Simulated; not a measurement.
# SnP: relaxation and properties

An exercise on one series of results from a longer session: the logs are not shown, and one member is left open.

Program: an electronic-structure code. Level of theory: DFT r2SCAN, scalar-relativistic, plane waves, PAW. These are calculated values, not measurements.

**Starting point**

It takes space group Fm-3m (No. 225, cubic). Conventional cell: a = 5.559 Å, b = 5.559 Å, c = 5.559 Å, α = 90.00°, β = 90.00°, γ = 90.00°. Around Sn (site symmetry m-3m) lie 6 P at 2.78 Å. P (site symmetry m-3m) has 6 Sn at 2.78 Å as nearest neighbours.

Coordinates:

```
CELL_PARAMETERS angstrom
0.00000 2.77934 2.77934
2.77934 0.00000 2.77934
2.77934 2.77934 0.00000
ATOMIC_POSITIONS crystal
Sn 0.50000 0.50000 0.50000
P 0.00000 0.00000 0.00000
```

The structure comes from the Materials Project (structure only).

Set-up of the first run:

(A quick probe on a coarse mesh, which set the mesh and smearing, is not shown.)

input.yaml

```yaml
crystal:
  lattice:
    - [0.0, 2.7793363473, 2.7793363473]
    - [2.7793363473, 0.0, 2.7793363473]
    - [2.7793363473, 2.7793363473, 0.0]
  atoms:
    - { symbol: Sn, position: [0.5, 0.5, 0.5] }
    - { symbol: P, position: [0.0, 0.0, 0.0] }
basis:
  ecutwfc: 500
kpoints:
  mp_grid: { grid: [14, 14, 14] }
hamiltonian:
  xc: r2scan
scf:
  occupations: { method: gaussian, width: 0.1 }
output:
  forces: true
  stress: true
  eigenvalues: true
  write_density: true
  write_potential: true
  elf: true
  volumetric_format: npy
relax:
  adjacent_minimum: "off"
  f_tol: 0.005
  max_steps: 80
  cell: { stress_tol: 0.05 }
```

Run with:

```sh
$ dft run input.yaml --threads 1 --pin off --max-ram 2560MiB --backend cpu --events-out ev --progress --plain --runs-dir out
```

Among the steps run: Full relaxation; Static run: bands, density of states and charges; The cell scaled to 0.97 of its volume; Volume × 1.03; The cell scaled to 0.94 of its volume; Volume × 1.06.

One of the session's tables, all rows but one given; the rest of the session is left out.

It belongs to the step «Energy against volume». 

| volume (Å³/atom) | energy above the lowest point (meV/atom) | pressure (GPa) |
| --- | --- | --- |
| 20.094 | 22.2 | 5.87 |
| 20.736 | ? | ? |
| 21.377 | 0.0 | 0.00 |
| 22.018 | 4.7 | -2.28 |
| 22.659 | 17.8 | -4.18 |

**Question.** Estimate the row for volume (Å³/atom) = 20.736.

Worked estimate for «energy above the lowest point (meV/atom)». A straight line through the neighbours (20.094, 22.2) and (21.377, 0.0) gives 22.2 + (0.0 − 22.2) × (20.736 − 20.094) / (21.377 − 20.094) = 11.1; a parabola fitted to 3 rows on both sides gives 5.8.

**Answer.** energy above the lowest point (meV/atom): 5.3; pressure (GPa): 2.69. In «energy above the lowest point (meV/atom)» the line misses by +5.8 and the parabola by +0.5.

Wall time of the runs with 2 atoms in the input, where recorded: r2SCAN single point (6 runs), 2.9 to 32 s each; r2SCAN cell relaxation, 34 s. They ran on one thread (processor not recorded). The times give a sense of scale, and aren't a controlled comparison. The program was a development build.
